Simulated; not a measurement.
The system is VClO.

```
CELL_PARAMETERS angstrom
3.30000 0.00000 0.00000
0.00000 3.78000 0.00000
0.00000 0.00000 7.91000
ATOMIC_POSITIONS crystal
V 0.50000 0.00000 0.88520
V 0.00000 0.50000 0.11480
Cl 0.00000 0.00000 0.67210
Cl 0.50000 0.50000 0.32790
O 0.00000 0.00000 0.04580
O 0.50000 0.50000 0.95420
```

Base run:

| Quantity | Value |
| --- | --- |
| Program | unnamed code |
| Functional | PBEsol |
| Potentials or basis | built-in PAW |
| Cutoff | 420 eV (not typed: the program's choice for these potentials) |
| k mesh | 7 × 6 × 3 |
| Occupations | fermi-dirac, width 0.05 eV |
| Spin | collinear spin, ferromagnetic start |
| Starting moments | [0.5, 0.5, 0.0, 0.0, 0.0, 0.0] μB |
| Fixed moment | 1 μB |

Its results: pressure -4.6 GPa; site moments V +0.36; Cl +0.01; O +0.00 μB; largest force 0.720 eV/Å.

Task: The run is repeated on the same cell with these changes: fixed moment from 1 μB to 8 μB; moments at the start from [0.5, 0.5, 0.0, 0.0, 0.0, 0.0] to [4.0, 4.0, 0.0, 0.0, 0.0, 0.0]. What comes out?

Result: Pressure 10.6 GPa; site moments V +2.01; Cl +0.39; O +0.54 μB; largest force 0.812 eV/Å.

Caveats: the total moment is fixed, so each spin has its own Fermi level; the PAW data sets come from PBE, with cores solved anew for the run's functional, which leaves a small shift of forces and pressure; the thresholds are loose for stress.

Timing: of two timed runs behind this (PBEsol single point; inputs of 6 atoms), the shorter took 12 s of wall time and the longer 15 s, on 2 threads of Arm Neoverse V1. Launch command: `dft run input.yaml --threads 2 --pin off --max-ram 5632MiB --backend cpu --events-out ev --progress --plain --runs-dir out`. The hosts were shared, and the program was a development build.
